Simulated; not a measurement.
MnNi3: the effect of target pressure

The system is MnNi3.

```
Ni Mn
1.0
     3.59300    0.00000    0.00000
     0.00000    3.59300    0.00000
     0.00000    0.00000    3.59300
Ni Mn
3 1
Direct
  0.50000 0.50000 0.00000
  0.50000 0.00000 0.50000
  0.00000 0.50000 0.50000
  0.00000 0.00000 0.00000
```

Alike in all runs:

| Property | Result |
| --- | --- |
| Program | unnamed code |
| Task | relaxation of cell and atoms |
| Functional | PBEsol |
| Potentials or basis | built-in PAW |
| Cutoff | 420 eV (not typed: the program's choice for these potentials) |
| k mesh | 7 × 7 × 7 |
| Occupations | fermi-dirac, width 0.05 eV |
| Spin | collinear spin, ferromagnetic start |
| Starting moments | [1.0, 1.0, 1.0, 4.0] μB |

Each run relaxes the cell or the atoms first.

| target pressure | relaxed volume (Å³/atom) | moment (μB) |
| --- | --- | --- |
| 0 GPa | 10.75 | 4.51 |
| 2 GPa | 10.65 | 4.47 |
| 5 GPa | 10.51 | 4.41 |
| 10 GPa | 10.30 | 4.33 |
| 20 GPa | 9.93 | 4.16 |
| 30 GPa | ? | ? |

Question: What does the run with target pressure 30 GPa give?

Answer: Relaxed volume 9.63 Å³/atom; moment 4.00 μB.

Worked out: In Murnaghan's law V^(-B') rises as a straight line in P. The other rows fit best with B' = 4.1, V0 = 10.75 Å³/atom and B0 = 214 GPa, which gives 9.62 Å³/atom at 30 GPa, against the run's 9.63. A straight line through the other rows of the moment, of slope -0.0173 μB per GPa, extrapolates to 3.98 μB, against the run's 4.00.

Caveats: the plane-wave basis is chosen anew once the cell has moved, so the energies of steps on either side of that aren't comparable; the PAW data sets come from PBE, with cores solved anew for the run's functional, which leaves a small shift of forces and pressure; the volume moved by over 15 % (some runs).

Cost: 6 timed runs behind this (PBEsol cell relaxation; inputs of 4 atoms) needed 24 to 35 s of wall time each (median 30 s), on 2 threads of Arm Neoverse V2. Launch command: `dft run input.yaml --threads 2 --pin off --max-ram 5632MiB --backend cpu --events-out ev --progress --plain --runs-dir out`. The hosts were shared, so the times are rough. The program was a development build.
